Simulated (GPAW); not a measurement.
TiNb:

```xyz
2
Lattice="1.6410 -2.3180 0.0000 1.6410 2.3180 0.0000 0.0000 0.0000 4.6459" Properties=species:S:1:pos:R:3 pbc="T T T"
Nb    0.0000    0.0000    0.0000
Ti    1.6410    0.0000    2.3230
```

The cell comes from a database or a generator and needn't be the stable form of this composition.

| Item | Value |
| --- | --- |
| Program | GPAW 26.7.0 |
| Task | relaxation of cell and atoms |
| Functional | PBEsol |
| Potentials or basis | PAW data sets generated in the run's folder for this functional |
| Cutoff | 600 eV |
| Basis | pw |
| k mesh | 7 × 7 × 4 |
| Occupations | fermi-dirac, width 0.05 eV |
| Spin | no spin polarisation |

At the start: pressure -6.0 GPa; volume 17.67 Å³/atom.

**Question.** How do energy, volume and symmetry change on relaxing?

**Answer.** Over 4 steps the energy falls by 12.7 meV/atom and the volume is 16.90 Å³/atom (-4.4 %); space group Cmmm (No. 65, to 0.05 Å).

The path:
```csv
step,energy change (eV),largest force (eV/Å),pressure (GPa),volume (Å³)
1,0.0000,0.0000,-5.97,35.35
2,-0.0144,0.0000,-4.17,34.85
3,-0.0253,0.0000,0.12,33.78
4,-0.0254,0.0000,0.00,33.80
```

Final structure:
```
Nb Ti
1.0
     1.61725   -2.28289    0.00000
     1.61725    2.28289    0.00000
     0.00000    0.00000    4.57805
Nb Ti
1 1
Direct
  0.00000 0.00000 0.00000
  0.50000 0.50000 0.50000
```

Caveat: the real-space grid changes only in steps as the cell moves.

Time and hardware: the PBEsol cell relaxation behind this (2 atoms in its input) took 82 s of wall time on one thread of Arm Neoverse V2. The host was shared, so the time is rough.
